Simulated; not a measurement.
Crystal: Ti3In.

```
In Ti
1.0
     0.00000    3.32106    3.32106
     3.32106    0.00000    3.32106
     3.32106    3.32106    0.00000
In Ti
1 3
Direct
  0.50000 0.50000 0.50000
  0.25000 0.25000 0.25000
  0.00000 0.00000 0.00000
  0.75000 0.75000 0.75000
```

The cell comes from a database or a generator and needn't be the stable form of this composition.

Base run:

* Program: an electronic-structure code
* Functional: r2SCAN
* Potentials or basis: all-electron LAPW, scalar-relativistic
* Cutoff: 213 eV
* Density cutoff: 853 eV
* Basis error allowed: 0.002 eV/atom
* k mesh: 7 × 7 × 7
* Occupations: fermi-dirac, width 0.05 eV
* Spin: no spin polarisation

Its results: pressure -2.2 GPa.

Q: The run is repeated on the same cell with these changes: functional from r2SCAN to PBEsol. What comes out?

A: Pressure -5.3 GPa.

Not every run made on this cell is shown here.

Wall times with 4 atoms in the input: PBEsol band structure, 23 s; r2SCAN band structure, 27 s. They ran on 2 threads of Arm Neoverse N1. Each time covers all that its run computed. The hosts were shared with other jobs. The program was a development build.
